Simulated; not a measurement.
Relaxation: ZnAg

Launch command:

```bash
dft run input.yaml --threads 2 --pin off --max-ram 3584MiB --backend cpu --events-out ev --progress --plain --runs-dir out
```

Input:

```yaml
crystal:
  lattice:
    - [3.134863, 0.0, 0.0]
    - [0.0, 3.134863, 0.0]
    - [0.0, 0.0, 3.134863]
  atoms:
    - { symbol: Zn, position: [0.5, 0.5, 0.5] }
    - { symbol: Ag, position: [0.0, 0.0, 0.0] }
  symmetry: { tolerance: 0.0003 }
kpoints:
  mp_grid: { grid: [11, 11, 11], shift: [0, 0, 0] }
magnetization:
  spin_polarized: false
scf:
  occupations: { method: fermi_dirac, width: 0.1121 }
  lower_state_search: "off"
hamiltonian:
  pseudopotentials: { kind: paw }
  xc: pbe
basis:
  ecutwfc: 420
  fft_grid_basis: typed
relax:
  max_steps: 80
  cell: { p_target: 0.0 }
output:
  forces: true
  stress: true
  eigenvalues: true
  bader: true
  populations: true
  elf: true
  write_potential: true
  volumetric_format: npy
  dos:
    e_range: [-12, 8]
    de: 0.05
    projected: { site_lists: { Ag: [Ag], Zn: [Zn] } }
  write_density: true
checkpoint:
  read: saved_state
```

Origin of the cell: a database entry, scaled a little.

The saved state is a converged single point of the same cell.

Output (shortened):

```
SCF iter   1: F=—  HF=-10909.673022 eV  Δρ=1.12e-3  dr2=2.74e-4
SCF iter   2: F=—  HF=-10909.673017 eV  Δρ=6.51e-4  dr2=8.79e-5
SCF iter   3: F=—  HF=-10909.672987 eV  Δρ=2.46e-4  dr2=4.27e-6
SCF iter   4: F=—  HF=-10909.672995 eV  Δρ=1.13e-4  dr2=2.11e-6
SCF iter   5: F=-10909.672994 eV  HF=-10909.672994 eV  Δρ=2.07e-5  dr2=3.78e-8
relax step   1: F+E_penalty+E_count = -10909.672994 eV  Δ(F+E_penalty+E_count) = +0.000e0 eV  max|allowed force component| = 0.0 eV/Å  Δτ_max = 0.0000 Å  P = +4.766 GPa  Ω = 30.807 Å³  (5 SCF […]
relax step   2: F+E_penalty+E_count = -10909.692295 eV  Δ(F+E_penalty+E_count) = -1.930e-2 eV  max|allowed force component| = 0.0 eV/Å  Δτ_max = 0.0000 Å  P = -0.515 GPa  Ω = 32.446 Å³  energ […]
relax step   3: F+E_penalty+E_count = -10909.692686 eV  Δ(F+E_penalty+E_count) = -3.911e-4 eV  max|allowed force component| = 0.0 eV/Å  Δτ_max = 0.0000 Å  P = -0.053 GPa  Ω = 32.279 Å³  energ […]
relax step   4: F+E_penalty+E_count = -10909.692700 eV  Δ(F+E_penalty+E_count) = -1.346e-5 eV  max|allowed force component| = 0.0 eV/Å  Δτ_max = 0.0000 Å  P = -0.001 GPa  Ω = 32.260 Å³  energ […]
relax step   5: F+E_penalty+E_count = -10909.693445 eV  Δ(F+E_penalty+E_count) = -7.455e-4 eV  max|allowed force component| = 0.0 eV/Å  Δτ_max = 0.0000 Å  P = -0.020 GPa  Ω = 32.260 Å³  stress off target by 1.95e-2 GPa […]
SCF 5 converged in 7 iterations: F = -10909.693445 eV  dr2 = 2.92e-13
basis re-selected at this cell: Δ(F+E_penalty+E_count) = -7.455e-4 eV, ΔP = -0.019 GPa vs the last step (what re-selecting the basis moved, of the pressure what is left beyond the Pulay corre […]
SCF converged after 7 iterations
Free energy (F): -10909.693445 eV
Harris-Foulkes:  -10909.693445 eV  (|F-HF|=5.46e-12)
Internal energy: -10909.673315 eV  (E = F + TS)
E sigma→0 (E₀):  -10909.683380 eV
Entropy (-TS):   -0.020130 eV (-10.065 meV/atom)
Fermi energy:    14.525561 eV
--- Per-component energies (eV) ---
  E_band       = -205.433454
  E_kinetic    = 657.503647
  E_local      = -3819.373321  (includes V_loc(G=0)·N_el)
  E_nonlocal   = 691.356450
  E_hartree    = 1678.634804
  E_xc         = -322.408405
  E_vxc        = -287.352207  (∫ρ·V_xc dr)
  E_paw        = -5727.696505  (= ΣΔE_a)
  E_vpaw       = -804.837550  (= ΣTr[D̂ρ^β])
  E_aug_tail   = -0.000085  (compensation charges beyond the density's cutoff)
  E_ewald      = -4067.689899
  E_smearing   = -0.020130  (= −TS)
  Σ components = -10909.693445   (vs F -10909.693445, Δ=0.00e0)
--- Forces (eV/Å), atoms counted from 1 ---
  atom   1  Zn    -0.000000    -0.000000     0.000000
  atom   2  Ag     0.000000    -0.000000    -0.000000
  max |Σ_I F_I| component: 0.0 eV/Å
--- Stress (GPa, compression-positive) ---
       -0.019510      -0.000000       0.000000
       -0.000000      -0.019510      -0.000000
        0.000000      -0.000000      -0.019510
  P = ⅓ Tr σ = -0.0195 GPa (-0.195 kbar)
--- Relaxed structure (4 steps of the walk, 4 accepted, 1 SCFs on fresh bases) ---
  F+E_penalty+E_count = -10909.693445 eV   max|allowed force component| = 0.0 eV/Å   (the final SCF, on the basis selected at the relaxed cell)
  cell:  # Å, volume = 32.2601 Å³
    - [3.183382, 0.0, 0.0]
    - [0.0, 3.183382, 0.0]
    - [0.0, 0.0, 3.183382]
  atoms:
    - { symbol: Zn, position: [0.5, 0.5, 0.5] }
    - { symbol: Ag, position: [0.0, 0.0, 0.0] }
--- Löwdin populations: 2 sites ---
  site symbol       q [e]
     0     Zn     11.2402
     1     Ag     19.0980
  spilling = 0.021348 (of n_electrons = 31.000000)
--- Bader charges: 2 sites ---
  site symbol  charge [e]  shift [e]
     0     Zn      0.2937     0.0017
     1     Ag     -0.2937     0.0017
  estimated error of the sums over rays = 2.6e-4 e
```

The starting structure.

Space group Pm-3m (No. 221); the run's cell has a = 3.135 Å, b = 3.135 Å, c = 3.135 Å, α = 90.00°, β = 90.00°, γ = 90.00°. Shortest distances: Ag–Zn 2.71 Å, Zn–Zn 3.13 Å, Ag–Ag 3.13 Å.

The relaxed structure.

Space group Pm-3m (No. 221); the run's cell has a = 3.183 Å, b = 3.183 Å, c = 3.183 Å, α = 90.00°, β = 90.00°, γ = 90.00°. Shortest distances: Ag–Zn 2.76 Å, Zn–Zn 3.18 Å, Ag–Ag 3.18 Å.

| Item | Value |
| --- | --- |
| Free energy lowered by | 10.2 meV/atom |
| Volume change | 4.72 % |
| Final pressure | -0.02 GPa |
| Relaxation steps listed | 5 |

Caveats: no moments, though an odd count or open d shells may carry them; the relaxation held the start's symmetry, so the end may be a saddle point.

The run took 19 s on 2 threads of Intel(R) Xeon(R) Platinum 8259CL CPU @ 2.50GHz (Skylake/Cascade Lake), with other jobs on the host, peak memory 0.42 GiB, from a saved density.
